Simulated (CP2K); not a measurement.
Crystal: ZrPbO3.

```
Pb Zr O
1.0
     4.20893    0.00000    0.00000
     0.00000    4.20893    0.00000
     0.00000    0.00000    4.20893
Pb Zr O
1 1 3
Direct
  0.50000 0.50000 0.50000
  0.00000 0.00000 0.00000
  0.00000 0.50000 0.00000
  0.00000 0.00000 0.50000
  0.50000 0.00000 0.00000
```

The cell is a database's computed one.

Base run:

| Quantity | Value |
| --- | --- |
| Program | CP2K 2026.2 |
| Functional | TASK |
| Potentials or basis | POTENTIAL_UZH Pb GTH-SCAN-q4, Zr GTH-SCAN-q12, O GTH-SCAN-q6; TZVP-MOLOPT-SCAN-GTH basis |
| Density cutoff | 11565 eV |
| k mesh | 6 × 6 × 6 |
| Occupations | fermi-dirac, width 0.01 eV |
| Spin | no spin polarisation |

Its results: band gap on the k mesh 2.93 eV, indirect (least direct gap 3.04 eV); pressure 3.3 GPa.

Task: The run is repeated on the same cell with these changes: functional from TASK to r2SCAN; occupations from fermi-dirac, width 0.01 eV to fermi-dirac, width 0.0259 eV. What comes out?

Result: Band gap on the k mesh 2.45 eV, indirect (least direct gap 2.59 eV); pressure -4.3 GPa.

Caveats: spin-orbit coupling is left out, which as a rule narrows the gap of such compounds by several tenths of an eV; the basis of atomic orbitals isn't converged, which shifts pressures, moduli and gaps; the potentials were made for another functional, which shifts forces and pressure (some runs).

Wall-clock times with 5 atoms in the input: r2SCAN band structure, 83 s; TASK band structure, 97 s. They ran on 3 MPI ranks of Arm Neoverse V1. Launch command: `OMP_NUM_THREADS=1 mpirun -n 3 cp2k.psmp -i zrpbo3_bands.inp -o zrpbo3_bands.out`. Each time covers all that its run computed. The hosts were shared with other jobs.
